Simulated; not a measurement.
Zr3Zn: what symmetry allows forces and stress to be

```
Zr Zn
1.0
    -1.90458    1.77034    4.29559
     2.06365   -2.12153    4.53876
     2.16140    2.37835   -4.46295
Zr Zn
3 1
Direct
  0.73224 0.23782 0.48598
  0.26776 0.76218 0.51402
  0.50000 0.50000 0.00000
  0.00000 0.00000 0.00000
```

All numbers below come from an electronic-structure code, DFT PBE, scalar-relativistic, plane waves, PAW.

Cutoff 420 eV; k points 10×10×12 on the computed 4-atom cell (Γ-centred); Gaussian smearing, width 0.10 eV; no spin polarisation.

This distorted cell has space group P-1, with 2 operations.

Task: Without a calculation: in which directions can each atom feel a force?

Result: A force must be left unchanged by every operation that keeps its atom in place, so it lies in the space that those operations leave fixed. Atoms that the group maps onto each other feel forces of one size.
```
atom site symmetry operations at the site equivalent to atom allowed force (Cartesian)
 Zr1              1                       1                   1              any direction
 Zr2              1                       1                   1              any direction
 Zr3             -1                       2                   3                       none
 Zn4             -1                       2                   4                       none
```

That leaves 3 independent force components of 12. A relaxation in this cell that keeps the symmetry moves the atoms in these directions alone.

Task: And the stress tensor?

Result: It must be invariant under the point group, which leaves 6 independent components.

Task: Do the computed values obey this?

Result: Yes. Forces (eV/Å):
```
Zr1  0.035  0.378  0.228
Zr2 -0.035 -0.378 -0.228
Zr3  0.000  0.000  0.000
Zn4  0.000  0.000  0.000
```

Stress (GPa, compression positive, xx yy zz yz xz xy): 10.91 9.71 8.59 4.70 -0.79 -9.62. The program imposes the same operations on density, forces and stress, so this confirms the analysis and is no independent test of the calculation.

Cost: the PBE single point behind this (4 atoms in its input) needed 88 s on one thread (processor not recorded). The command was `dft run input.yaml --threads 1 --pin off --max-ram 1331MiB --backend cpu --events-out ev --progress --plain --runs-dir out`. The program was a development build.
